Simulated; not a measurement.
SiO₂ (Ama2)

Theory: DFT r2SCAN, scalar-relativistic, plane waves, PAW.

Settings: cutoff 500 eV, Γ-centred mesh 4×6×6 on the computed 12-atom cell, Gaussian smearing of 0.02 eV; no spin polarisation.

The structure is relaxed at this level of theory with its symmetry kept. This form isn't the usual stable structure of the compound.

Symmetry: Ama2, No. 40, orthorhombic system. Conventional cell: a = 8.291 Å, b = 8.793 Å, c = 4.977 Å, α = 90.00°, β = 90.00°, γ = 90.00°. Si (site symmetry 1) has 4 O at 1.61 Å as nearest neighbours. O (site symmetry 2) is surrounded by 2 Si at 1.61 Å. O (site symmetry 1) is surrounded by 2 Si at 1.61 Å. O (site symmetry m) has 2 Si at 1.61 Å as nearest neighbours.

| Item | Value |
| --- | --- |
| Volume per atom | 15.12 Å³ |
| Formation energy from the elements' standard states (uncorrected) | -3.014 eV/atom |
| Generalised Kohn–Sham band gap | 6.41 eV, direct at Γ |
| Löwdin character of the top 1 eV of the valence band | O 2p 97 % |
| Electron masses at the edge by Cartesian direction of the standard setting (m_e; degenerate bands sorted by energy; no spin-orbit coupling) | x: 0.55; y: 0.55; z: 0.55 |
| Hole masses at the edge by Cartesian direction of the standard setting (m_e; degenerate bands sorted by energy; no spin-orbit coupling) | x: 2.8; y: 5.5; z: 6.8 |
| Bulk modulus | 25.2 GPa |
| Its pressure derivative | 3.1 |

Run times: 8 of the runs behind this (inputs of 2 to 12 atoms) needed 3 s to 3.6 min of wall time each (median 2.6 min), on 1 to 2 threads of Arm Neoverse V1 or Intel Xeon Platinum 8375C (Ice Lake), where recorded. Among them: r2SCAN cell relaxation, 1.8 min on 2 threads; r2SCAN single point, 3.6 min on 2 threads. This isn't a like-for-like benchmark. Some hosts were shared, and the program was a development build.
